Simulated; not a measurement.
The system is LaTe.

```
La Te
1.0
     0.00000    3.21800    3.21800
     3.21800    0.00000    3.21800
     3.21800    3.21800    0.00000
La Te
1 1
Direct
  0.00000 0.00000 0.00000
  0.50000 0.50000 0.50000
```

Base run:

- Program: an electronic-structure code
- Functional: BLYP
- Potentials or basis: built-in PAW
- Cutoff: 420 eV
- Density cutoff: 1680 eV
- k mesh: 7 × 7 × 7
- Occupations: fermi-dirac, width 0.05 eV
- Spin: no spin polarisation

Its results: band gap on the k mesh none (metal or under the smearing width); pressure 5.0 GPa.

Question: The run is repeated on the same cell with these changes: functional from BLYP to PBEsol. What comes out?

Answer: Band gap on the k mesh none (metal or under the smearing width); pressure -1.2 GPa.

PBEsol binds more tightly than BLYP, so the same cell stands under less pressure.

Caveats: the PAW data sets come from PBE, with cores solved anew for the run's functional, which leaves a small shift of forces and pressure; the potentials were made for another functional, which shifts forces and pressure (some runs).

Not every run made on this cell is shown here.

Wall-clock times with 2 atoms in the input: BLYP band structure, 2.2 s on 2 threads of Arm Neoverse V2; PBEsol band structure, 4.2 s on 2 threads of Arm Neoverse V1. Each time covers all that its run computed. The hosts were shared, and the program was a development build.
